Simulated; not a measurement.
Input of a run:

input.yaml

```yaml
crystal:
  lattice:
    - [0.0, 3.182, 3.182]
    - [3.182, 0.0, 3.182]
    - [3.182, 3.182, 0.0]
  atoms:
    - { symbol: Pt, position: [0.0, 0.0, 0.0] }
    - { symbol: In, position: [0.75, 0.75, 0.75] }
    - { symbol: In, position: [0.25, 0.25, 0.25] }
hamiltonian:
  xc: pbesol
  pseudopotentials: { kind: paw }
kpoints:
  mp_grid: { grid: [5, 5, 5] }
scf:
  occupations: { method: fermi_dirac, width: 0.05 }
output:
  forces: true
  stress: true
elastic:
  mode: clamped_ion
  stencil: two_point
```

Potentials or basis: built-in PAW.

Command:

```console
$ dft run input.yaml --threads 2 --pin off --max-ram 5632MiB --backend cpu --events-out ev --progress --plain --runs-dir out
```

Q: What does it give for the clamped-ion elastic constants C11, C12, C44?

A: 115, 110, 46 GPa.

Q: Estimate the Voigt bulk modulus.

A: 112 GPa.

Q: What does it give for the band gap on the k mesh?

A: None (metal or under the smearing width).

Elastic tensor in Voigt notation (GPa, ions clamped, in the Cartesian axes of the cell as first typed):
```
115 110 110   0   0   0
110 115 110   0   0   0
110 110 115   0   0   0
  0   0   0  46   0   0
  0   0   0   0  46   0
  0   0   0   0   0  46
```

Caveat: elastic constants of metals need much finer meshes, so these are rough; the PAW data sets come from PBE, with cores solved anew for the run's functional, which leaves a small shift of forces and pressure. Spin-orbit coupling is left out, which matters for the levels of Pt.
